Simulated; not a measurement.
**Eu on a Zr site in ZrO2: two starts of the same cell (charge -2)**

All numbers are calculated (PBE+U (Eu 6 eV), collinear spin, no spin-orbit coupling; PAW set soft_2, 420 eV, k-mesh 2×2×2 shifted by half a step), not measured.

The host crystal:

```
CELL_PARAMETERS angstrom
5.18957 0.00000 -0.01199
0.00000 5.24208 0.00000
-0.89213 0.00000 5.30374
ATOMIC_POSITIONS crystal
Zr 0.72423 0.95621 0.78997
Zr 0.72423 0.54379 0.28997
Zr 0.27577 0.45621 0.71003
Zr 0.27577 0.04379 0.21003
O 0.06498 0.17365 0.85000
O 0.06498 0.32635 0.35000
O 0.54902 0.25675 0.02447
O 0.45098 0.75675 0.47553
O 0.54902 0.24325 0.52447
O 0.45098 0.74325 0.97553
O 0.93502 0.67365 0.65000
O 0.93502 0.82635 0.15000
```

The dopant sits at (0.724, 0.956, 0.790) in fractions of that cell, in a supercell of 24 atoms (matrix rows [[-1,0,-1],[1,1,0],[1,-1,0]]). It takes 1 of 8 such atoms, so the crystal is heavily doped. The two runs start Eu with different moments and its neighbours at different distances; then the atoms relax.

```
                                    start  starting moment on Eu (μB)  final moment along the start's (μB)  moment of the cell (μB)  4f electrons (Löwdin, with covalent weight)  nearest neighbours (Å)  gap on the mesh (eV)  carrier in a band of the host
 first (2.22 to 2.38 Å to the neighbours)                           7                                 6.58                     7.00                                          7.0     7 O at 2.29 to 2.46                  1.64                             no
second (2.19 to 2.36 Å to the neighbours)                           6                                 6.58                     7.00                                          7.0     7 O at 2.29 to 2.46                  1.64                             no
```

Which start ends lower?

Neither: both end within 0.01 eV.

Caveats: open f or d shells may hold a state above the lowest; the supercell is small; a third start could end elsewhere.

Timing: 8 of the runs behind this took 1.3 to 94 s of wall time each (median 50 s), on 8 threads of Arm Neoverse V2. For example: PBE single point (24 atoms), 1.3 s; PBE cell relaxation (12 atoms), 24 s; PBE+U relaxation (4 runs, 24 atoms), 47 to 82 s each; PBE phonon run, 94 s. Launch command: `dft run input.yaml --threads 8 --pin off --max-ram 16384MiB --backend cpu --events-out ev --progress --plain --runs-dir out`. The times give a sense of scale, and aren't a controlled comparison. The machines were shared with other jobs. The program was a development build.
